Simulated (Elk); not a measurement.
# Si (Fd-3m) in Elk: a series of runs

One crystal, Si, is run at these levels: LDA; tasks: equation of state.

Everything below comes from runs of Elk 11.2.3 (patched build). Logs are shortened: lines on timing, memory, paths and dates and some standing lists are left out, and cuts for length are marked.

## (1) Starting point

Symmetry: Fd-3m, No. 227, cubic system. The conventional cell has a = 5.444 Å, b = 5.444 Å, c = 5.444 Å, α = 90.00°, β = 90.00°, γ = 90.00°. Around Si (site symmetry -43m) lie 4 Si at 2.36 Å.

## (2) Equation of state, LDA, 18.95 Å³/atom (volume scaled by 0.94)

Contents of elk.in:

```
tasks
  0

xctype
  3

rgkmax
  10.0

gmaxvr
  20.0

lmaxapw
  10

lmaxo
  8

nrmtscf
  1.5

nxlo
  2

lorbcnd
  .true.

nempty
  8

epspot
  1e-06

epsengy
  1e-05

maxscl
  120

stype
  3

swidth
  0.001837466

tforce
  .true.

sppath
  './'

avec
  0.00000000000 5.03855335673 5.03855335673
  5.03855335673 0.00000000000 5.03855335673
  5.03855335673 5.03855335673 0.00000000000

atoms
  1
  'Si.in'
  2
  0.5000000000 0.5000000000 0.5000000000   0.000 0.000 0.000
  0.7500000000 0.7500000000 0.7500000000   0.000 0.000 0.000

ngridk
  8 8 8
```

Contents of Si.in:

```
 'Si'                                       : spsymb
 'silicon'                                  : spname
  -14.0000                                  : spzn
   51196.73458                              : spmass
  0.534522E-06    2.0800    46.0261    400    : rminsp, rmt, rmaxsp, nrmt
   7                                        : nstsp
   1   0   1   2.00000  T                   : nsp, lsp, ksp, occsp, spcore
   2   0   1   2.00000  T
   2   1   1   2.00000  T
   2   1   2   4.00000  T
   3   0   1   2.00000  F
   3   1   1   1.00000  F
   3   1   2   1.00000  F
   1                                        : apword
    0.1500   0  F                           : apwe0, apwdm, apwve
   0                                        : nlx
  3    : nlorb
   0   2                                    : lorbl, lorbord
    0.1500   0  F                           : lorbe0, lorbdm, lorbve
    0.1500   1  F
   1   2                                    : lorbl, lorbord
    0.1500   0  F                           : lorbe0, lorbdm, lorbve
    0.1500   1  F
   2   2
    0.3000   0  F
    0.3000   1  F
```

Potentials or basis: APW+lo converged.

On the command line:

```bash
> OMP_NUM_THREADS=2 elk
```

INFO.OUT:

```text
┌─────────────────────────┐
│ Elk code version 11.2.3 │
└─────────────────────────┘

All units are atomic (Hartree, Bohr, etc.)

┌─────────────────────────────────────────────────┐
│ Ground-state run starting from atomic densities │
└─────────────────────────────────────────────────┘

Lattice vectors :
   0.000000000       5.038553357       5.038553357
   5.038553357       0.000000000       5.038553357
   5.038553357       5.038553357       0.000000000

Reciprocal lattice vectors :
 -0.6235108435      0.6235108435      0.6235108435
  0.6235108435     -0.6235108435      0.6235108435
  0.6235108435      0.6235108435     -0.6235108435

Unit cell volume      :    255.8277090
Brillouin zone volume :   0.9695986977

Muffin-tin inner radius fraction :   0.1000000000E-01

Nuclei treated as point charges

Species : 1 (Si)
 parameters loaded from : Si.in
 name : silicon
 nuclear charge    :   -14.00000000
 electronic charge :    14.00000000
 atomic mass :    51196.73458
 muffin-tin radius :    2.080000000
 number of radial points in muffin-tin :    597
 inner part over the whole radius :   0.9785389030E-02
 number on inner part of muffin-tin    :    420
 approximate nuclear radius :   0.5963282101E-04
 number of mesh points to nuclear radius :    197
 atomic positions (lattice), magnetic fields (Cartesian) :
  1 :   0.37500000  0.37500000  0.37500000    0.00000000  0.00000000  0.00000000
  2 :  -0.37500000 -0.37500000 -0.37500000    0.00000000  0.00000000  0.00000000

Total number of atoms per unit cell :    2
Total muffin-tin volume :    75.38910888
 ratio of muffin-tin to unit cell volume :   0.2946870344

Spin treatment :
 spin-unpolarised

Number of Bravais lattice symmetries :   48
Number of crystal symmetries         :   48
Crystal has inversion symmetry
Real symmetric eigensolver will be used

k-point grid :      8     8     8
k-point offset :    0.000000000       0.000000000       0.000000000
k-point set is reduced with full crystal symmetry group
Total number of k-points :       29

Muffin-tin radius times maximum |G+k| :    10.00000000
 using average radius
Maximum |G+k| for APW functions       :    4.807692308
Maximum (1/2)|G+k|²                   :    11.55695266
Maximum |G| for potential and density :    20.00000000
Constant for pseudocharge density :   10
 order of it for each species :   17
 order of it for pair densities of each species (exact exchange by exxq0 0: 19) :   17
Radial integration step length :    1

G-vector grid sizes :     48    48    48
Number of G-vectors :    34621

Maximum angular momentum used for
 APW functions            :   10
 outer part of muffin-tin :    8
 inner part of muffin-tin :    2

Total nuclear charge    :   -28.00000000
Total core charge       :    20.00000000
Total valence charge    :    8.000000000
Total excess charge     :    0.000000000
Total electronic charge :    28.00000000

Effective Wigner radius, rₛ :    1.296881555

Number of empty states         :     16
Total number of valence states :     21
Total number of core states    :     20

Conduction state local-orbitals added automatically
Third-order local-orbitals added for an l without core states : F
Total number of local-orbitals :    212

Exchange-correlation functional :      3     0     0
 Perdew-Wang/Ceperley-Alder, Phys. Rev. B 45, 13244 (1992)
 gradient requirement :    0
 local density approximation (LDA)

Smearing type :    3
[... 16 lines left out ...]

Energies :
 Fermi                       :     0.14987081990204
 sum of occupied eigenvalues :     -317.25212073967
 electron kinetic            :      579.31485884404
 core electron kinetic       :      567.68403659234
 Coulomb                     :     -1117.8875384382
 Coulomb potential           :     -841.48783114210
 nuclear-nuclear             :     -104.77336865361
 electron-nuclear            :     -1186.8081264042
 Madelung                    :     -697.14362286717
 xc potential                :     -55.079148441621
 exchange                    :     -37.616402731034
 correlation                 :     -2.1500100427905
 electron entropic           :    -0.91489414090980E-07
 total energy                :     -578.33909245949

Density of states at Fermi energy :   0.2670303277E-02
 (states/Hartree/unit cell)

Estimated indirect band gap :   0.3271633726E-01
 from k-point 1 to k-point 18
Estimated direct band gap   :   0.1055551904
 at k-point 1

Charges :
 core                        :    20.00000000
 valence                     :    8.000000000
 interstitial                :    3.792897180
 muffin-tins (core leakage)
  species : 1 (Si)
   atom 1                    :    12.10355141     (  0.2627349857E-02)
   atom 2                    :    12.10355141     (  0.2627349857E-02)
 total in muffin-tins        :    24.20710282
 total calculated charge     :    27.99479249
 total charge                :    28.00000000
 error                       :   0.5207509605E-02

┌─────────────────┐
│ Loop number : 2 │
└─────────────────┘

Energies :
 Fermi                       :     0.15058771512546
 sum of occupied eigenvalues :     -317.22743628384
 electron kinetic            :      578.62496209360
 core electron kinetic       :      567.12290367249
 Coulomb                     :     -1117.8825822897
 Coulomb potential           :     -841.49056022062
 nuclear-nuclear             :     -104.77336865361
 electron-nuclear            :     -1186.7958714110
 Madelung                    :     -697.13730217938
 xc potential                :     -54.361838156823
 exchange                    :     -37.615827769142
 correlation                 :     -2.1499830120987
 electron entropic           :    -0.96220347277904E-07
 total energy                :     -579.02343107355

Density of states at Fermi energy :   0.2823825293E-02
 (states/Hartree/unit cell)

Estimated indirect band gap :   0.3251214780E-01
 from k-point 1 to k-point 18
Estimated direct band gap   :   0.1054137486
 at k-point 1

Charges :
 core                        :    20.00000000
 valence                     :    8.000000000
 interstitial                :    3.794226858
 muffin-tins (core leakage)
  species : 1 (Si)
   atom 1                    :    12.10288657     (  0.2627222066E-02)
   atom 2                    :    12.10288657     (  0.2627222066E-02)
 total in muffin-tins        :    24.20577314
 total calculated charge     :    27.99479257
 total charge                :    28.00000000
 error                       :   0.5207425574E-02

RMS change in Kohn-Sham potential (target) :   0.6366265632E-01 (  0.1000000000E-05)
Absolute change in total energy (target)   :   0.6843386141     (  0.1000000000E-04)

[... 11 loops left out; their totals and residuals stand in TOTENERGY.OUT and RMSDVS.OUT ...]

┌──────────────────┐
│ Loop number : 14 │
└──────────────────┘

Energies :
 Fermi                       :     0.22366325380025
 sum of occupied eigenvalues :     -315.00735209923
 electron kinetic            :      579.24413719962
 core electron kinetic       :      567.70586926159
 Coulomb                     :     -1117.5989732170
 Coulomb potential           :     -841.76818430926
 nuclear-nuclear             :     -104.77336865361
 electron-nuclear            :     -1185.9907942987
 Madelung                    :     -696.71488106241
 xc potential                :     -52.483304989589
 exchange                    :     -37.577631326734
 correlation                 :     -2.1479942047203
 electron entropic           :    -0.50412033225119E-05
 total energy                :     -578.08046659008

Density of states at Fermi energy :   0.2643958034
 (states/Hartree/unit cell)

Estimated indirect band gap :   0.1588281089E-01
 from k-point 1 to k-point 18
Estimated direct band gap   :   0.9372698952E-01
 at k-point 1

Charges :
 core                        :    20.00000000
 valence                     :    8.000000000
 interstitial                :    3.901291141
 muffin-tins (core leakage)
  species : 1 (Si)
   atom 1                    :    12.04935443     (  0.2574443033E-02)
   atom 2                    :    12.04935443     (  0.2574443033E-02)
 total in muffin-tins        :    24.09870886
 total calculated charge     :    27.99488545
 total charge                :    28.00000000
 error                       :   0.5114554250E-02

RMS change in Kohn-Sham potential (target) :   0.9666274304E-08 (  0.1000000000E-05)
Absolute change in total energy (target)   :   0.9697672226E-05 (  0.1000000000E-04)

Convergence targets achieved

┌──────────────────┐
│ Loop number : 15 │
└──────────────────┘

Energies :
 Fermi                       :     0.22366325980603
 sum of occupied eigenvalues :     -315.00735241044
 electron kinetic            :      579.24413706722
 core electron kinetic       :      567.70586926752
 Coulomb                     :     -1117.5989733756
 Coulomb potential           :     -841.76818457319
 nuclear-nuclear             :     -104.77336865361
 electron-nuclear            :     -1185.9907944027
 Madelung                    :     -696.71488108905
 xc potential                :     -52.483304904480
 exchange                    :     -37.577631332349
 correlation                 :     -2.1479942042675
 electron entropic           :    -0.50412126037297E-05
 total energy                :     -578.08046688625

Density of states at Fermi energy :   0.2643963899
 (states/Hartree/unit cell)

Estimated indirect band gap :   0.1588280254E-01
 from k-point 1 to k-point 18
Estimated direct band gap   :   0.9372697945E-01
 at k-point 1

Charges :
 core                        :    20.00000000
 valence                     :    8.000000000
 interstitial                :    3.901291204
 muffin-tins (core leakage)
  species : 1 (Si)
   atom 1                    :    12.04935440     (  0.2574442873E-02)
   atom 2                    :    12.04935440     (  0.2574442873E-02)
 total in muffin-tins        :    24.09870880
 total calculated charge     :    27.99488545
 total charge                :    28.00000000
 error                       :   0.5114553941E-02

┌──────────────────────────────┐
│ Self-consistent loop stopped │
└──────────────────────────────┘

Warning : core states of species 1 leak from the muffin-tin :   0.2574442873E-02

Wrote STATE.OUT

Forces :
 species :    1 (Si)
  atom :    1
   Hellmann-Feynman          :    -0.00000000    0.00000000   -0.00000000
   IBS                       :     0.00000000   -0.00000000    0.00000000
   total force               :     0.00000000   -0.00000000   -0.00000000
   total magnitude           :     0.00000000
  atom :    2
   Hellmann-Feynman          :     0.00000000   -0.00000000    0.00000000
   IBS                       :    -0.00000000    0.00000000    0.00000000
   total force               :     0.00000000    0.00000000    0.00000000
   total magnitude           :     0.00000000
```

Wall time 33 s (2 threads of Arm Neoverse V2, shared host); peak memory 0.19 GiB.

Results:

* Free energy: -15730.3709 eV
* Band gap on the k mesh: 0.43 eV, indirect (least direct gap 2.55 eV)

Caveat: some core charge leaks from the spheres.

## (3) Equation of state, LDA, 19.36 Å³/atom (volume scaled by 0.96)

Edit elk.in of step 2 so:

```diff
@@ -52,5 +52,5 @@
 avec
-  0.00000000000 5.03855335673 5.03855335673
-  5.03855335673 0.00000000000 5.03855335673
-  5.03855335673 5.03855335673 0.00000000000
+  0.00000000000 5.07403729597 5.07403729597
+  5.07403729597 0.00000000000 5.07403729597
+  5.07403729597 5.07403729597 0.00000000000
```

Si.in is that of step 2.

Potentials or basis: APW+lo converged.

On the command line:

```bash
> OMP_NUM_THREADS=2 elk
```

Run time: 33 s. Hardware: 2 threads of Arm Neoverse V2, shared host; peak memory 0.2 GiB.

It converged, with:

```yaml
Free_energy: -15730.3855 eV
Band_gap_on_the_k_mesh: 0.47 eV, indirect (least direct gap 2.54 eV)
```

Caveat: some core charge leaks from the spheres.

## (4) Equation of state, LDA, 19.76 Å³/atom (volume scaled by 0.98)

Edit elk.in of step 3 so:

```diff
@@ -52,5 +52,5 @@
 avec
-  0.00000000000 5.07403729597 5.07403729597
-  5.07403729597 0.00000000000 5.07403729597
-  5.07403729597 5.07403729597 0.00000000000
+  0.00000000000 5.10903176232 5.10903176232
+  5.10903176232 0.00000000000 5.10903176232
+  5.10903176232 5.10903176232 0.00000000000
```

Si.in is that of step 3.

On the command line:

```bash
> OMP_NUM_THREADS=2 elk
```

It took 35 s on 2 threads of Arm Neoverse V2, shared host; peak memory 0.19 GiB.

The run converged. Its results:

```yaml
Free_energy: -15730.3891 eV
Band_gap_on_the_k_mesh: 0.50 eV, indirect (least direct gap 2.53 eV)
```

Caveat: some core charge leaks from the spheres.

## (5) Equation of state, LDA, 20.16 Å³/atom

Edit elk.in of step 4 so:

```diff
@@ -52,5 +52,5 @@
 avec
-  0.00000000000 5.10903176232 5.10903176232
-  5.10903176232 0.00000000000 5.10903176232
-  5.10903176232 5.10903176232 0.00000000000
+  0.00000000000 5.14355329447 5.14355329447
+  5.14355329447 0.00000000000 5.14355329447
+  5.14355329447 5.14355329447 0.00000000000
```

Si.in is that of step 4.

On the command line:

```bash
> OMP_NUM_THREADS=2 elk
```

Run time: 36 s. Hardware: 2 threads of Arm Neoverse V2, shared host; peak memory 0.19 GiB.

The run converged. Its results:

```
Free energy            : -15730.3830 eV
Band gap on the k mesh : 0.53 eV, indirect (least direct gap 2.53 eV)
```

Caveat: some core charge leaks from the spheres.

## (6) Equation of state, LDA, 20.57 Å³/atom (volume scaled by 1.02)

Edit elk.in of step 5 so:

```diff
@@ -52,5 +52,5 @@
 avec
-  0.00000000000 5.14355329447 5.14355329447
-  5.14355329447 0.00000000000 5.14355329447
-  5.14355329447 5.14355329447 0.00000000000
+  0.00000000000 5.17761755410 5.17761755410
+  5.17761755410 0.00000000000 5.17761755410
+  5.17761755410 5.17761755410 0.00000000000
```

Si.in is that of step 5.

Potentials or basis: APW+lo converged.

On the command line:

```bash
> OMP_NUM_THREADS=2 elk
```

Run time: 37 s. Hardware: 2 threads of Arm Neoverse V2, shared host; peak memory 0.2 GiB.

It converged, with:

| Item | Value |
| --- | --- |
| Free energy | -15730.3681 eV |
| Band gap on the k mesh | 0.56 eV, indirect (least direct gap 2.50 eV) |

Caveat: some core charge leaks from the spheres.

## (7) Equation of state, LDA, 20.97 Å³/atom (volume scaled by 1.04)

Edit elk.in of step 6 so:

```diff
@@ -52,5 +52,5 @@
 avec
-  0.00000000000 5.17761755410 5.17761755410
-  5.17761755410 0.00000000000 5.17761755410
-  5.17761755410 5.17761755410 0.00000000000
+  0.00000000000 5.21123938934 5.21123938934
+  5.21123938934 0.00000000000 5.21123938934
+  5.21123938934 5.21123938934 0.00000000000
```

Si.in is that of step 6.

On the command line:

```bash
> OMP_NUM_THREADS=2 elk
```

It took 38 s on 2 threads of Arm Neoverse V2, shared host; peak memory 0.2 GiB.

Results (log left out):

```yaml
Free_energy: -15730.3453 eV
Band_gap_on_the_k_mesh: 0.59 eV, indirect (least direct gap 2.41 eV)
```

Caveat: some core charge leaks from the spheres.

## (8) Equation of state, LDA, 21.37 Å³/atom (volume scaled by 1.06)

Edit elk.in of step 7 so:

```diff
@@ -52,5 +52,5 @@
 avec
-  0.00000000000 5.21123938934 5.21123938934
-  5.21123938934 0.00000000000 5.21123938934
-  5.21123938934 5.21123938934 0.00000000000
+  0.00000000000 5.24443289189 5.24443289189
+  5.24443289189 0.00000000000 5.24443289189
+  5.24443289189 5.24443289189 0.00000000000
```

Si.in is that of step 7.

On the command line:

```bash
> OMP_NUM_THREADS=2 elk
```

Run time: 39 s. Hardware: 2 threads of Arm Neoverse V2, shared host; peak memory 0.2 GiB.

Results (log left out):

| Item | Value |
| --- | --- |
| Free energy | -15730.3154 eV |
| Band gap on the k mesh | 0.61 eV, indirect (least direct gap 2.33 eV) |

Caveat: some core charge leaks from the spheres.

## (9) Equation of state, LDA

Potentials or basis: APW+lo converged.

No new run: the results of the series are fitted here.

What came out:

```yaml
Equilibrium_volume: 19.70 Å³/atom
Bulk_modulus: 96 GPa
Pressure_derivative_of_the_bulk_modulus: 4.3
```

Energy against volume, from the lowest point:
| volume (Å³/atom) | energy (meV/atom) |
| --- | --- |
| 18.955 | 9.14 |
| 19.358 | 1.84 |
| 19.761 | 0.00 |
| 20.165 | 3.06 |
| 20.568 | 10.52 |
| 20.971 | 21.92 |
| 21.375 | 36.86 |
